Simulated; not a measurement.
**How much do the gradients of H7NF4 depend on the method?**

Cell: a COD entry, its atoms then relaxed with PBE in this cell.

```
H N F
1.0
     3.86050    2.22886    4.07067
    -3.86050    2.22886    4.07067
     0.00000   -4.45772    4.07067
H N F
14 2 8
Direct
  0.08917 0.83730 0.99092
  0.99092 0.08917 0.83730
  0.83730 0.99092 0.08917
  0.49092 0.33730 0.58917
  0.33730 0.58917 0.49092
  0.58917 0.49092 0.33730
  0.43562 0.06872 0.24781
  0.24781 0.43562 0.06872
  0.06872 0.24781 0.43562
  0.74781 0.56872 0.93562
  0.56872 0.93562 0.74781
  0.93562 0.74781 0.56872
  0.08443 0.08443 0.08443
  0.58443 0.58443 0.58443
  0.99985 0.99985 0.99985
  0.49985 0.49985 0.49985
  0.57131 0.94945 0.25968
  0.25968 0.57131 0.94945
  0.94945 0.25968 0.57131
  0.75968 0.44945 0.07131
  0.44945 0.07131 0.75968
  0.07131 0.75968 0.44945
  0.23624 0.23624 0.23624
  0.73624 0.73624 0.73624
```

Sites (sets of like atoms) are named by element and the number of their first atom in this list.

First run. Method: Kohn–Sham DFT, PBE, plane waves and PAW, scalar-relativistic, 420 eV cutoff, Γ-centred 4×4×4 k-points, Fermi–Dirac smearing 0.02 eV.

```tsv
site	atom	V_zz (10²¹ V/m²)	η
H1	1	2.77	0.00
H7	7	2.42	0.01
H13	13	2.89	0.00
N	15	0.15	0.00
F17	17	18.40	0.12
F23	23	-5.46	0.00
```

Second run. The same atoms and settings, except that the functional is r2SCAN and the cutoff is 500 eV.

Question: Given the first result, estimate the second.

Answer: 

```json
{"site": "H1", "atom": "1", "V_zz": "2.70", "η": "0.00", "change of V_zz": "-0.07"}
{"site": "H7", "atom": "7", "V_zz": "2.27", "η": "0.01", "change of V_zz": "-0.15"}
{"site": "H13", "atom": "13", "V_zz": "2.82", "η": "0.00", "change of V_zz": "-0.07"}
{"site": "N", "atom": "15", "V_zz": "0.18", "η": "0.00", "change of V_zz": "+0.03"}
{"site": "F17", "atom": "17", "V_zz": "18.79", "η": "0.10", "change of V_zz": "+0.39"}
{"site": "F23", "atom": "23", "V_zz": "-5.43", "η": "0.00", "change of V_zz": "+0.03"}
```

The largest change of V_zz is on F17, from 18.40 to 18.79. In per cent, |V_zz| changes by -6 to -2 on H, 0 to +2 on F (all sites that start above 0.5).

The lattice is static: at room temperature ammonium may turn and average the couplings of its hydrogen. The entry's hydrogen positions were far off; the other atoms hardly move on relaxation.
For the second run: The largest force is 0.5 eV/Å, so the atoms aren't at the calculated equilibrium and relaxing them would move these values.

Run times: of two timed runs behind this (inputs of 24 atoms), the shorter took 47 s of wall time and the longer 89 s, on one thread of Arm Neoverse V2. Launch command: `dft run input.yaml --threads 1 --pin off --max-ram 2560MiB --backend cpu --events-out ev --progress --plain --runs-dir out`. The hosts were shared with other jobs. The program was a development build.
